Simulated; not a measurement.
MoC: strain energy, fitted

MoC, P-6m2, a = 2.892 Å, c = 2.805 Å. The structure is a Materials Project entry; whether it is the stable form wasn't checked. The program: PBEsol, PAW, 420 eV, Γ-centred 18×18×14 mesh on 2 atoms, Gaussian smearing 0.10 eV; no spin polarisation. Series: strain along c alone, the other axes held, atoms fixed by symmetry; x is the strain in per cent. y is the free energy over the unstrained cell, V0 = 10.157 Å³/atom.

```tsv
x (%)	y (meV/atom)
-4.5	?
-3.0	27.29
-1.5	6.58
0.0	0.00
1.5	6.11
3.0	23.59
4.5	51.43
```

Problem. Fit y = c2 x² + c3 x³ to the other rows, turn c2 into a modulus, and predict the missing energy.

Solution. Least squares on the rows shown. y = 2.8321 x² − 0.065501 x³. In eV per unit strain² c2 is 28.32; this is C33 with relaxed ions (E = ½ C33 V0 ε²): 2 × 28.32 × 160.2 / (10.157) = 893 GPa. At x = -4.5 the fit asked for gives 63.32 meV/atom. The run gave 63.60 meV/atom, so the fit is 0.28 meV/atom too low, 0.44 % of the span of the series, against an rms of 0.07 meV/atom on the fitted rows. The row lies outside the fitted range. With a term in x⁴ added, a fit to the same known rows predicts 63.90 meV/atom, which misses by about as much or more on the other side: the known rows don't fix the higher terms.

Time and hardware: 7 of the runs behind this (PBEsol single point; inputs of 2 atoms) took 6.5 to 9.7 s of wall time each (median 6.6 s), on one thread (processor not recorded). Launch command: `dft run input.yaml --threads 1 --pin off --max-ram 1331MiB --backend cpu --events-out ev --progress --plain --runs-dir out`. The program was a development build.
